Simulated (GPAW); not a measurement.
Runs of GPAW 26.7.0 on MnS. The structure is cubic, space group Fm-3m (No. 225). Conventional cell: a = 5.209 Å, b = 5.209 Å, c = 5.209 Å, α = 90.00°, β = 90.00°, γ = 90.00°. Mn (site symmetry m-3m) is surrounded by 6 S at 2.60 Å. S (site symmetry m-3m) has 6 Mn at 2.60 Å as nearest neighbours. 

```tsv
task	level	potentials or basis	cell	smearing	eigensolver	optimizer	fmax	max steps	convergence	gap on the mesh (eV)	pressure (GPa)	moment (μB)	relaxed volume (Å³/atom)
relaxation of cell and atoms	BLYP	PAW data sets generated in the run's folder for this functional, pw	relaxed	fermi-dirac 0.05 eV	davidson	BFGS	0.02 eV/Å	40	density=1e-05 forces=0.0001	none	0.0	4.68	(a)
relaxation of cell and atoms	revPBE	the program's PAW data sets (release 1.2.1) made for this functional, pw	relaxed	fermi-dirac 0.05 eV	-	BFGS	0.01 eV/Å	40	density=1e-05 forces=0.0001	none	0.0	4.72	17.57
relaxation of cell and atoms	RPBE	the program's PAW data sets (release 1.2.1) made for this functional, pw	relaxed to 5 GPa	fermi-dirac 0.05 eV	-	BFGS	0.05 eV/Å	100	density=1e-05 forces=0.0001	none	4.9	4.55	-
band structure	BLYP	PAW data sets generated in the run's folder for this functional, pw	as given	fermi-dirac 0.05 eV	davidson	-	-	-	-	-	1.2	(b)	-
single point	PBE	GPAW PAW data sets (gpaw-data 1.2.1), pw	as given	gaussian 0.012 eV	-	-	-	-	-	none	-2.7	4.72	-
```

Alike in all rows: spin collinear, ferromagnetic start; k mesh 9 × 9 × 9; cutoff (eV) 600.

Question: Estimate the missing entries.

Answer: (a) 18.08; (b) 4.62.

Caveats: a cell with one magnetic atom can't hold antiferromagnetic order, which such compounds often take; semilocal functionals often make such compounds metallic where correlation or magnetic order opens a gap, which also shifts bond lengths; each step starts from the last one's moments, so a moment once lost doesn't come back (some runs); the real-space grid changes only in steps as the cell moves (some runs).

A gap of «none» marks a metal or a gap under the smearing width.

Wall time of the runs with 2 atoms in the input: PBE single point, 48 s; revPBE cell relaxation, 1.8 min; BLYP band structure, 1.9 min; BLYP cell relaxation, 1.9 min; RPBE cell relaxation, 2.1 min. They ran on one thread of Arm Neoverse V1. This isn't a like-for-like benchmark. The hosts were shared with other jobs, which can slow a run.
